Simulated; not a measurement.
A run of the program is set up as follows.

The input input.yaml:

```yaml
crystal:
  lattice: { a: 10.79, b: 3.82, c: 4.38, alpha: 90.0, beta: 90.0, gamma: 90.0 }
  space_group: 62
  setting: { hermann_mauguin: Pnma }
  reduce_to_primitive: true
  atoms:
    - { symbol: Se, position: [0.148, 0.25, 0.503] }
    - { symbol: Ge, position: [0.879, 0.25, 0.106] }
kpoints:
  mp_grid: { kspacing: 0.25 }
scf:
  occupations: { method: tetrahedron }
hamiltonian:
  xc: r2scan
  dispersion: d4
  pseudopotentials: { kind: all_electron, datasets: crystal }
output:
  forces: true
  stress: true
  eigenvalues: true
```

Potentials or basis: all-electron PAW datasets made for the crystal.

Launch:

```bash
$ dft run input.yaml --threads 4 --pin off --max-ram 12288MiB --backend cpu --events-out ev --progress --plain --runs-dir out
```

Problem. What does it give for the largest force?

Solution. 0.217 eV/Å.

Problem. Estimate the pressure.

Solution. 1.0 GPa.

Forces on the atoms (eV/Å):
```
Se  -0.093  0.000  0.197
Se   0.093  0.000  0.197
Se  -0.093  0.000 -0.197
Se   0.093  0.000 -0.197
Ge  -0.054  0.000  0.187
Ge   0.054  0.000 -0.187
Ge  -0.054  0.000 -0.187
Ge   0.054  0.000  0.187
```

Caveat: with tetrahedron occupations forces and stress needn't match the slope of the energy.

Time and hardware: the r2SCAN+D4 single point behind this (8 atoms in its input) took 40 s on 4 threads of Intel Xeon at 2.8 GHz (Skylake/Cascade Lake), with a peak memory of 1.8 GiB. The host was shared with other jobs. The program was a development build.
